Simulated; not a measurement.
# VSb2: further runs on the relaxed cell

An exercise on one series of results from a longer session: the logs are not shown, and one member is left open.

Computed with an electronic-structure code (DFT PBEsol, scalar-relativistic, plane waves, PAW, unless a step's input says otherwise).

1 further run of the same task is left out (set aside as unsound or not needed).

### The system as given

It takes space group I4/mcm (No. 140, tetragonal). Conventional cell: a = 6.515 Å, b = 6.515 Å, c = 5.510 Å, α = 90.00°, β = 90.00°, γ = 90.00°. Around V (site symmetry 422) lie 2 V at 2.76 Å and 8 Sb at 2.82 Å. Sb (site symmetry m2m) is surrounded by 4 V at 2.82 Å and 1 Sb at 2.90 Å.

Structure file:

```cif
data_structure
_symmetry_space_group_name_H-M 'I4/mcm'
_symmetry_Int_Tables_number 140
_cell_length_a 6.5153
_cell_length_b 6.5153
_cell_length_c 5.5102
_cell_angle_alpha 90.000
_cell_angle_beta 90.000
_cell_angle_gamma 90.000
_cell_volume 233.90
loop_
_atom_site_label
_atom_site_type_symbol
_atom_site_symmetry_multiplicity
_atom_site_Wyckoff_symbol
_atom_site_fract_x
_atom_site_fract_y
_atom_site_fract_z
_atom_site_occupancy
V1 V 4 a 0.00000 0.00000 0.25000 1
Sb1 Sb 8 h 0.15720 0.65720 0.00000 1
```

It is the result of an earlier relaxation at this level (volume 19.49 Å³/atom; gap on the mesh: none (metal)).

Set-up of the first run:

Contents of input.yaml:

```yaml
crystal:
  lattice:
    - [-3.257639458, 3.257639458, 2.7551165704]
    - [3.257639458, -3.257639458, 2.7551165704]
    - [3.257639458, 3.257639458, -2.7551165704]
  atoms:
    - { symbol: V, position: [0.25, 0.25, 0.0] }
    - { symbol: V, position: [0.75, 0.75, 0.0] }
    - { symbol: Sb, position: [0.657199186, 0.157199186, 0.8143983721] }
    - { symbol: Sb, position: [0.157199186, 0.342800814, 0.5] }
    - { symbol: Sb, position: [0.342800814, 0.842800814, 0.1856016279] }
    - { symbol: Sb, position: [0.842800814, 0.657199186, 0.5] }
basis:
  ecutwfc: 420
kpoints:
  mp_grid: { grid: [8, 8, 8] }
  band_path:
    path:
      - [[0.0, 0.0, 0.0], [0.0, 0.0, 0.5], [-0.5, 0.5, 0.5], [0.0, 0.0, 0.0], [0.42881911, 0.42881911, -0.42881911]]
      - [[-0.42881911, 0.57118089, 0.42881911], [-0.5, 0.5, 0.5]]
      - [[0.0, 0.0, 0.5], [0.25, 0.25, 0.25], [0.0, 0.5, 0.0], [0.0, 0.0, 0.0]]
    npoints: 14
hamiltonian:
  xc: pbesol
scf:
  occupations: { method: gaussian, width: 0.1 }
  n_extra_bands: 15
output:
  forces: true
  stress: true
  eigenvalues: true
  populations: true
  dos: { projected: true, de: 0.02, nscf_kmesh: { grid: [12, 12, 12] } }
  bader: true
  write_density: true
  write_potential: true
  elf: true
  volumetric_format: npy
checkpoint:
  read: start.run
  write: ck
  compress: false
  write_wavefunctions: false
  write_every: 100000
```

Run with:

```
dft run input.yaml --threads 1 --pin off --max-ram 2560MiB --backend cpu --events-out ev --progress --plain --runs-dir out
```

Among the steps run: Electronic structure at the relaxed geometry; Point at V/V0 = 0.97; Volume × 1.03; Point at V/V0 = 0.94; Point at V/V0 = 1.06.

One of the session's tables, all rows but one given; the rest of the session is left out.

It belongs to the step «Equation of state». 

| volume (Å³/atom) | energy above the lowest point (meV/atom) | pressure (GPa) |
| --- | --- | --- |
| 18.322 | 27.9 | 8.16 |
| 18.907 | 6.5 | 3.73 |
| 19.492 | 0.0 | 0.00 |
| 20.077 | ? | ? |
| 20.661 | 22.5 | -5.79 |

Q: Estimate the row for volume (Å³/atom) = 20.077 from the others.

Worked estimate for «energy above the lowest point (meV/atom)». A straight line through the neighbours (19.492, 0.0) and (20.661, 22.5) gives 0.0 + (22.5 − 0.0) × (20.077 − 19.492) / (20.661 − 19.492) = 11.3; a parabola fitted to 3 rows on both sides gives 5.3.

**Answer.** energy above the lowest point (meV/atom): 6.0; pressure (GPa): -3.14. In «energy above the lowest point (meV/atom)» the line misses by +5.3 and the parabola by -0.7.

Caveats from the session: Warnings in the runs' records: seeded moment not kept.

Wall-clock times with 6 atoms in the input, where recorded: PBEsol fixed-volume relaxation (4 runs), 96 s to 1.8 min each on one thread of Arm Neoverse V1; PBEsol single point, 2.3 min on one thread of Arm Neoverse V1; PBEsol cell relaxation, 6.1 min on one thread of Arm Neoverse V2. The times give a sense of scale, and aren't a controlled comparison. The hosts were shared with other jobs. The program was a development build.
